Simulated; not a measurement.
What a change of settings does to a run on SrGaSiH

The cell is COD entry 4124020, as deposited and not checked against the literature; nothing was relaxed. The listed cell was then made from it by scaling, straining or moving an atom.

First run: DFT, PBE, all-electron LAPW, scalar-relativistic.

Command: `dft run input.yaml --threads 1 --pin off --max-ram 4096MiB --backend cpu --events-out ev --progress --plain --runs-dir out` The run took 57 s on 1 thread of Intel(R) Xeon(R) Processor @ 2.70GHz (shared host), peak memory 0.51 GiB.

```yaml
crystal:
  lattice:
    - [4.1171011154, 0.0, 0.0]
    - [-2.0585505577, 3.5655141559, 0.0]
    - [0.0, 0.0, 4.9176954814]
  atoms:
    - { symbol: Sr, position: [0.0, 0.0, 0.0] }
    - { symbol: Ga, position: [0.6666666667, 0.3333333333, 0.5494] }
    - { symbol: Si, position: [0.3333333333, 0.6666666667, 0.4444] }
    - { symbol: H, position: [0.6666666667, 0.3333333333, 0.9031] }
kpoints:
  mp_grid: { grid: [7, 7, 5] }
scf:
  occupations: { method: fermi_dirac, width: 0.02 }
hamiltonian:
  xc: pbe
  pseudopotentials: { kind: all_electron, lapw: { basis_error: 0.0005 } }
output:
  forces: true
  stress: true
  eigenvalues: true
```

Result: converged; pressure 3.23 GPa; largest force 0.111 eV/Å; gap on the k mesh 0.73 eV (the mesh can miss the band edges); 9 SCF iterations.

The input is then changed:

```diff
@@ -10,5 +10,5 @@
     - { symbol: H, position: [0.6666666667, 0.3333333333, 0.9031] }
 kpoints:
-  mp_grid: { grid: [7, 7, 5] }
+  mp_grid: { grid: [4, 4, 2] }
 scf:
   occupations: { method: fermi_dirac, width: 0.02 }
```

(1) What does the second run give?

Results:

(1) It converged; energy at zero smearing +25.0 meV/atom from the first run; pressure 3.23 GPa; largest force 0.169 eV/Å; gap on the k mesh 0.43 eV; 9 SCF iterations.
